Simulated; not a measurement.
# HfTc: energy and pressure over a range of volumes

An exercise on one series of results from a longer session: the logs are not shown, and one member is left open.

Method: DFT PBEsol, scalar-relativistic.

**The system as given**

Symmetry: Pm-3m, No. 221, cubic system. The conventional cell has a = 3.270 Å, b = 3.270 Å, c = 3.270 Å, α = 90.00°, β = 90.00°, γ = 90.00°. Hf (site symmetry m-3m) is surrounded by 8 Tc at 2.83 Å. Tc (site symmetry m-3m) is surrounded by 8 Hf at 2.83 Å.

Coordinates:

```
Hf Tc
1.0
     3.27000    0.00000    0.00000
     0.00000    3.27000    0.00000
     0.00000    0.00000    3.27000
Hf Tc
1 1
Direct
  0.00000 0.00000 0.00000
  0.50000 0.50000 0.50000
```

Atoms are numbered in the order of the input: Hf1, Tc2.

The first run:

input.yaml

```yaml
crystal:
  lattice:
    - [3.2258053932, 0.0, 0.0]
    - [0.0, 3.2258053932, 0.0]
    - [0.0, 0.0, 3.2258053932]
  atoms:
    - { symbol: Hf, position: [0.0, 0.0, 0.0] }
    - { symbol: Tc, position: [0.5, 0.5, 0.5] }
kpoints:
  mp_grid: { grid: [13, 13, 13] }
  band_path:
    path:
      - [0.0, 0.0, 0.0]
      - [0.0, 0.5, 0.0]
      - [0.5, 0.5, 0.0]
      - [0.0, 0.0, 0.0]
      - [0.5, 0.5, 0.5]
      - [0.0, 0.5, 0.0]
      - [0.5, 0.5, 0.5]
      - [0.5, 0.5, 0.0]
    npoints: 5
scf:
  occupations: { method: fermi_dirac, width: 0.05 }
hamiltonian:
  xc: pbesol
  pseudopotentials: { kind: all_electron, lapw: { basis_error: 0.0005 } }
output:
  forces: true
  stress: true
  eigenvalues: true
```

Launch:

```bash
dft run input.yaml --threads 1 --pin off --max-ram 3072MiB --backend cpu --events-out ev --progress --plain --runs-dir out
```

Among the steps run: Volume × 0.96, LAPW; Volume × 0.96, PAW; Volume × 0.96, crystal datasets; Volume × 0.99, LAPW; Volume × 0.99, PAW; Volume × 0.99, crystal datasets; Volume × 1.02, LAPW; Volume × 1.02, PAW; Volume × 1.02, crystal datasets; Volume × 1.06, LAPW; Volume × 1.06, PAW; Volume × 1.06, crystal datasets.

One table of the session follows, with a row left open; its other results are not shown here.

```
          method  volume (Å³/atom)  pressure (GPa)
            LAPW            16.784            0.24
            LAPW            17.308           -5.62
            LAPW            17.833          -10.63
            LAPW            18.532          -16.21
             PAW            16.784            0.20
             PAW            17.308           -5.66
             PAW            17.833               ?
             PAW            18.532          -16.24
crystal datasets            16.784            0.24
crystal datasets            17.308           -5.62
crystal datasets            17.833          -10.63
crystal datasets            18.532          -16.21
```

Estimate the missing values for PAW, 17.833.

The run gave: pressure (GPa): -10.67. In the column «pressure (GPa)» it lies between crystal datasets, 18.532 (-16.21) and LAPW, 17.833 (-10.63).

To keep in mind: Warnings in the runs' records: gradients without spin orbit, crystal datasets made.

Run times: 12 timed runs behind this (inputs of 2 atoms) needed 5.2 to 37 s of wall time each (median 20 s), on one thread of Intel Xeon Platinum 8488C (Sapphire Rapids). The hosts were shared with other jobs. The program was a development build.
